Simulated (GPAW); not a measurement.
The system is SnO2 (Cassiterite).

```
CELL_PARAMETERS angstrom
4.73800 0.00000 0.00000
0.00000 4.73800 0.00000
0.00000 0.00000 3.18650
ATOMIC_POSITIONS crystal
Sn 0.50000 0.50000 0.50000
Sn 0.00000 0.00000 0.00000
O 0.80710 0.19290 0.50000
O 0.19290 0.80710 0.50000
O 0.30710 0.30710 0.00000
O 0.69290 0.69290 0.00000
```

| Item | Value |
| --- | --- |
| Program | GPAW 26.7.0 |
| Task | relaxation of cell and atoms |
| Functional | PBE |
| Dispersion | D3(BJ) |
| Potentials or basis | GPAW PAW data sets (gpaw-data 1.2.1) |
| Cutoff | 800 eV |
| Basis | pw |
| k mesh | 4 × 4 × 5 |
| Occupations | fermi-dirac, width 0.05 eV |
| Spin | no spin polarisation |

At the start: pressure 6.5 GPa; volume 11.92 Å³/atom.

Problem. How do energy, volume and symmetry change on relaxing?

Solution. Over 6 steps the energy falls by 8.0 meV/atom and the volume is 12.28 Å³/atom (+3.0 %); space group P4_2/mnm (No. 136, to 0.05 Å).

Step by step:
```tsv
step	energy change (eV)	largest force (eV/Å)	pressure (GPa)	volume (Å³)
1	0.0000	0.2591	6.48	71.53
2	-0.0128	0.1545	5.56	71.78
3	-0.0393	0.1674	1.97	72.87
4	-0.0427	0.1687	1.19	73.15
5	-0.0473	0.0854	-0.04	73.65
6	-0.0479	0.0233	-0.12	73.71
```

Final structure:
```xyz
6
Lattice="4.7809 0.0000 0.0000 0.0000 4.7809 0.0000 0.0000 0.0000 3.2248" Properties=species:S:1:pos:R:3 pbc="T T T"
Sn    2.3905    2.3905    1.6124
Sn    0.0000    0.0000    0.0000
O     3.8536    0.9273    1.6124
O     0.9273    3.8536    1.6124
O     1.4631    1.4631    0.0000
O     3.3178    3.3178    0.0000
```

Caveat: the k mesh is coarse; the real-space grid changes only in steps as the cell moves.

Timing: the PBE+D3(BJ) cell relaxation behind this (6 atoms in its input) took 4.5 min of wall time on one thread of Arm Neoverse V1. The host was shared, so the time is rough.
